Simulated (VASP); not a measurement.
NiH, 2 atoms in the cell. Symmetry: I4mm, No. 107, tetragonal system. Conventional cell: a = 2.600 Å, b = 2.600 Å, c = 3.677 Å, α = 90.00°, β = 90.00°, γ = 90.00°. Ni (site symmetry 4mm) has 6 H at 1.80 to 1.88 Å as nearest neighbours. H (site symmetry 4mm) is surrounded by 6 Ni at 1.80 to 1.88 Å. The cell comes from a database or a generator and needn't be the stable form of this composition. The cell isn't the ideal one: all H atoms moved +0.037 Å, as atom 2 towards its neighbour atom 1 (Ni) at 1.839 Å.

```yaml
Program: VASP 6.6.1
Task: single point
Functional: PBEsol
Potentials_or_basis: VASP PAW PBE potentials, release 64 (Ni, H)
Cutoff: 520 eV
k_mesh: 22 × 22 × 22
Occupations: gaussian, width 0.15 eV
Spin: no spin polarisation
Dipole_correction: no
Further_INCAR_settings: ALGO = Normal; EDIFF = 1e-06; NBANDS = 12
```

Potentials or basis: VASP PAW PBE potentials, release 64 (Ni, H).

The run is started by

```bash
$ cat potpaw_PBE.64/Ni/POTCAR potpaw_PBE.64/H/POTCAR > POTCAR
$ mpirun -np 1 vasp_std > vasp.out
```

Hardware: 1 thread of Intel(R) Xeon(R) Platinum 8259CL CPU @ 2.50GHz (Skylake/Cascade Lake), with other jobs on the host.

Problem. Estimate the wall time of this run.

Solution. Run time: 86 s on 1 thread of Intel(R) Xeon(R) Platinum 8259CL CPU @ 2.50GHz (Skylake/Cascade Lake), with other jobs on the host, peak memory 0.24 GiB. Counts: scf iterations 13, k points 834.
